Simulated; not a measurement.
**Pb (Lead): how the settings move a single-point run**

Question: which choices in the input matter for Pb (Lead)?

Method: reference: DFT, r2SCAN, all-electron LAPW, scalar-relativistic; levels and slopes on a fine mesh, independent-particle optical spectra.

1 further run of the same task is left out (set aside as unsound or not needed).

## (1) The system as given

Symmetry: Fm-3m, No. 225, cubic system. Conventional cell: a = 5.004 Å, b = 5.004 Å, c = 5.004 Å, α = 90.00°, β = 90.00°, γ = 90.00°. Pb (site symmetry m-3m) has 12 Pb at 3.54 Å as nearest neighbours.

As a file:

```
Pb
1.0
     0.00000    2.50210    2.50210
     2.50210    0.00000    2.50210
     2.50210    2.50210    0.00000
Pb
1
Direct
  0.00000 0.00000 0.00000
```

## (2) The reference run

Input file input.yaml:

```yaml
crystal:
  lattice:
    - [0.0, 2.50210073826, 2.50210073826]
    - [2.50210073826, 0.0, 2.50210073826]
    - [2.50210073826, 2.50210073826, 0.0]
  atoms:
    - { symbol: Pb, position: [0.0, 0.0, 0.0] }
kpoints:
  mp_grid: { grid: [12, 12, 12] }
scf:
  occupations: { method: fermi_dirac, width: 0.05 }
hamiltonian:
  xc: r2scan
  pseudopotentials: { kind: all_electron, lapw: { basis_error: 0.001 } }
output:
  forces: true
  stress: true
  eigenvalues: true
  eigenstates:
    nscf_kmesh: { grid: [20, 20, 20] }
    de_dk: true
    e_range: [-14, 14]
  optics:
    e_range: [0, 20]
    de: 0.2
    sigma: 0.1
    bands: { spectra_wanted_up_to: 20 }
    nscf_kmesh: { grid: [20, 20, 20] }
    drude_damping: 0.03
checkpoint:
  write: ck
  write_wavefunctions: false
```

The run is started by

```sh
> dft run input.yaml --threads 1 --pin off --max-ram 3072MiB --backend cpu --events-out ev --progress --plain --runs-dir out
```

## (3) Changing settings: n_extra_bands 32

Edit input.yaml of step 2 so:

```diff
@@ -11,2 +11,3 @@
   occupations: { method: fermi_dirac, width: 0.05 }
+  n_extra_bands: 32
 hamiltonian:
```

**Question.** What will these runs give? Wanted: for each run, ending; energy change; pressure; gap; force.

**Answer**, as computed:

```tsv
run	ending	energy change	pressure (GPa)	gap (eV)	force (eV/Å)	cycles	time
reference	converged	0	0.0	0.00	0.00	-	26 s
1: n_extra_bands 32	converged	-0.2 meV/atom	0.0	0.00	0.00	10	41 s
```

Residual by cycle in the longest SCF loop of each run; runs are numbered as in the table. The quantity is the density residual dr2, in eV.

```tsv
cycle	reference	run 1
1	0.00182	0.00182
2	4.0e-4	3.9e-4
3	1.5e-4	1.5e-4
4	4.7e-5	4.8e-5
5	7.4e-6	7.6e-6
6	4.7e-7	4.8e-7
7	7.0e-9	7.0e-9
8	5.7e-11	5.6e-11
9	3.6e-12	3.6e-12
10	6.6e-14	7.8e-14
```

The changed band count doesn't alter the result here (within 0.5 meV/atom).

**Sources of the measured values.**

Face-centred cubic lead: measured values for comparison with calculation

The experimental lattice constant is quoted as 4.95 Å [5] and the nearest-neighbour distance as 3.5 Å [7]; the two agree geometrically. The former matches the usual room-temperature constant, which thermal expansion and zero-point motion put roughly 0.04 Å above that of a static lattice.

X-ray photoemission places Pb 4f₇/₂ at 136.86 eV below the Fermi level in a sputter-cleaned foil [1], and at 136.9 eV in a film of nominally 8 nm on the carbon buffer layer of SiC, at room temperature [2]. The film's 4f spin-orbit splitting is 4.86 eV [2], a direct check on the treatment of the core. In a partly oxidised Sn-Pb deposit on silicon, the metallic components lie at 136.9 and 141.9 eV, with C 1s set to 284.5 eV [3]. Their separation of 5.0 eV is a less suitable reference for pure lead, since the deposit is mixed and its spectrum also holds oxide components.

Tunnelling at 2.1 K between a silver-capped lead tip and film shows strong-coupling features at 4.5 and 8.5 meV, measured from the gap edge at 2Δ and matched to transverse and longitudinal phonons [4]. They are best set beside peaks in the phonon density of states, not single modes.

The superconducting transition lies at about 7.24 K in the resistance of a 200 nm film [9], and is quoted as 7.2 K for elemental lead at ambient pressure [5]. The specific-heat jump of 44.6 ± 0.5 mJ/mol/K comes from AC calorimetry in a pressure cell, which the source calls semi-quantitative because of the pressure medium and addenda [5]. The stated error is therefore no measure of absolute accuracy, and the value lies below the 52.9 to 57.5 mJ/mol/K that the source cites from the literature, which are the better reference.

The resistivity of a 50 nm film rises by 27.8 μΩ cm between 7 and 300 K, against a published bulk value of 21 μΩ cm [6]; it is a doubtful test of bulk transport.

Photoemission below 70 K from films on Bi-terminated Si(111) gives in-plane quantum-well masses of 2.75, 3.17 and 2.09 mₑ at 10, 12 and 19 monolayers; the 12-layer state lies 690 meV below the Fermi level [8]. These call for slab calculations that include the interface.

Sources

[1] "Unusual Valence State in the Antiperovskites Sr$_3$SnO and Sr$_3$PbO Revealed by X-ray Photoelectron Spectroscopy" (2019, arXiv:1909.12270)
[2] "Momentum microscopy of Pb-intercalated graphene on SiC: charge neutrality and electronic structure of interfacial Pb" (2022, arXiv:2204.07650)
[3] "Sn/Pb ratio variation in spherical structures deposited on silicon surface using plasma focus" (2023, doi:10.1016/j.heliyon.2023.e17098)
[4] "Josephson scanning tunneling microscopy: A local and direct probe of the superconducting order parameter" (2009, arXiv:0909.3112)
[5] "Use of Cernox thermometers in AC specific heat measurements under pressure" (2019, arXiv:1901.05089)
[6] "Vortex configurations in a Pb/Cu microdot with a 2x2 antidot cluster" (1998, arXiv:cond-mat/9806072)
[7] "On the floating of the topological surface state on top of a thick lead layer: The case of the Pb/Bi2Se3 interface" (2023, arXiv:2308.13316)
[8] "Controlling the effective mass of quantum well states in Pb/Si(111) by interface engineering" (2010, arXiv:1010.5371)
[9] "Experimental verification of contact-size estimates in point-contact spectroscopy on superconductor/ferromagnet heterocontacts" (2012, arXiv:1209.2821)

Time and hardware: of two timed runs behind this, the shorter took 26 s of wall time and the longer 41 s, on one thread of AMD EPYC 9R45 (Zen 5). Of these: r2SCAN band structure, 26 s. The hosts were shared, so the times are rough. The program was a development build.
